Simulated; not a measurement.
A first try at a calculation of the elastic constants of Na₃BrO, space group Pm-3m, using the program through its Python package.

`elastic.py`
```python
"""Elastic constants of Na3BrO."""

import dft as az
import numpy as np

OCCUPATIONS = "Fixed"
FUNCTIONAL = "PBEsol"
MESH = (5, 5, 5)

lattice = az.Lattice.of(
    (4.53313, 0.0, 0.0),
    (0.0, 4.53313, 0.0),
    (0.0, 0.0, 4.53313),
)
sites = [
    ("Na", (0.0, 0.5, 0.5)),
    ("Na", (0.5, 0.0, 0.5)),
    ("Na", (0.5, 0.5, 0.0)),
    ("Br", (0.0, 0.0, 0.0)),
    ("O", (0.5, 0.5, 0.5)),
]
na3bro = az.Crystal(lattice=lattice)
for symbol, position in sites:
    na3bro = na3bro.atom(symbol, position)

calculation = na3bro.calculation().occupations(OCCUPATIONS).functional(FUNCTIONAL).basis(34 * az.Ry).kpoints(*MESH)
out = calculation.elastic("clamped_ion", strain=0.01).run(threads=1)
elastic = out.elastic

print(np.array2string(np.round(elastic.c_gpa, 1) + 0.0, suppress_small=True))
print("Voigt stress of the unstrained cell (GPa, tension positive):", np.round(elastic.sigma0_gpa, 3) + 0.0)
print("smallest eigenvalue of C:", round(elastic.stability.min_eigenvalue_gpa, 1), "GPa; stable:", elastic.stability.stable)
# averaged moduli need a positive definite tensor
if elastic.stability.min_eigenvalue_gpa > 0:
    m = elastic.moduli
    anisotropy = 5 * m.g_voigt_gpa / m.g_reuss_gpa + m.k_voigt_gpa / m.k_reuss_gpa - 6
    print(f"Voigt K {m.k_voigt_gpa:.1f} G {m.g_voigt_gpa:.1f}; Reuss K {m.k_reuss_gpa:.1f} G {m.g_reuss_gpa:.1f}; universal anisotropy index {anisotropy:.3f}")
```

```console
$ python elastic.py
Traceback (most recent call last):
  File "elastic.py", line 27, in <module>
    out = calculation.elastic("clamped_ion", strain=0.01).run(threads=1)
          ~~~~~~~~~~~~~~~~~~~^^^^^^^^^^^^^^^^^^^^^^^^^^^^
TypeError: ElasticStep.elastic() got an unexpected keyword argument 'strain'. Did you mean 'strains'?
```

Find the fault and give the corrected script.

The fault: the step has no keyword strain; its name for that setting is amplitude, and without it the default holds. The correction:

```diff
--- before
+++ after
@@ -26,3 +26,3 @@
 calculation = na3bro.calculation().occupations(OCCUPATIONS).functional(FUNCTIONAL).basis(34 * az.Ry).kpoints(*MESH)
-out = calculation.elastic("clamped_ion", strain=0.01).run(threads=1)
+out = calculation.elastic("clamped_ion").run(threads=1)
 elastic = out.elastic
```

The mended script runs so:

```console
$ python elastic.py
[[71.1 16.8 16.8  0.   0.   0. ]
 [16.8 71.1 16.8  0.   0.   0. ]
 [16.8 16.8 71.1  0.   0.   0. ]
 [ 0.   0.   0.  21.9  0.   0. ]
 [ 0.   0.   0.   0.  21.9  0. ]
 [ 0.   0.   0.   0.   0.  21.9]]
Voigt stress of the unstrained cell (GPa, tension positive): [-0.214 -0.214 -0.214  0.     0.     0.   ]
smallest eigenvalue of C: 21.9 GPa; stable: True
Voigt K 34.9 G 24.0; Reuss K 34.9 G 23.7; universal anisotropy index 0.056
```

Notes:
- A positive definite tensor excludes instabilities under uniform strain alone; phonons elsewhere in the zone can still be imaginary.
- These are clamped-ion constants: where atoms have free coordinates under strain, the relaxed-ion ones can be far smaller or negative, so this tensor doesn't settle whether the crystal is stable.
- This cell is a computed structure, which may not be the phase found in nature.
- The constants belong to the cell that was strained; where it wasn't relaxed first it may be under stress.
- It ran for 25 s on 1 thread of Arm Neoverse V1, with other jobs on the host, peak memory 0.43 GiB.

(A comment or docstring line of the script was reworded after the run, the code is as it ran; lines on the test bed's own set-up are left out of the output.)
